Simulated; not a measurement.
TiGa: strain energy, fitted

TiGa, P4/mmm, a = 2.817 Å, c = 3.969 Å. The structure is a Materials Project entry; whether it is the stable form wasn't checked. The program: PBE, PAW, 420 eV, Γ-centred 14×14×10 mesh on 2 atoms, Gaussian smearing 0.10 eV; no spin polarisation. Series: uniaxial strain along a, with b, c and atoms relaxed; x is the strain in per cent. y is the free energy over the unstrained cell, V0 = 15.750 Å³/atom.

| x (%) | y (meV/atom) |
| --- | --- |
| -3.0 | 7.07 |
| -2.0 | 2.98 |
| -1.0 | 0.66 |
| 0.0 | 0.00 |
| 1.0 | 0.72 |
| 2.0 | 2.59 |
| 3.0 | ? |

**Question.** Fit y = c2 x² + c3 x³ to the other rows, turn c2 into a modulus, and predict the missing energy.

**Answer.** Least squares on the rows shown. y = 0.7009 x² − 0.02750 x³. In eV per unit strain² c2 is 7.009; this is Young's modulus along the axis (E = ½ Y V0 ε²): 2 × 7.009 × 160.2 / (15.750) = 143 GPa. At x = 3.0 the fit asked for gives 5.57 meV/atom. The run gave 5.46 meV/atom, so the fit is 0.11 meV/atom too high, a small miss on the scale of the series.

Wall-clock times with 2 atoms in the input, where recorded: PBE single point, 5.1 s; PBE cell relaxation (6 runs), 44 to 55 s each. They ran on one thread (processor not recorded). Each time covers all that its run computed. The program was a development build.
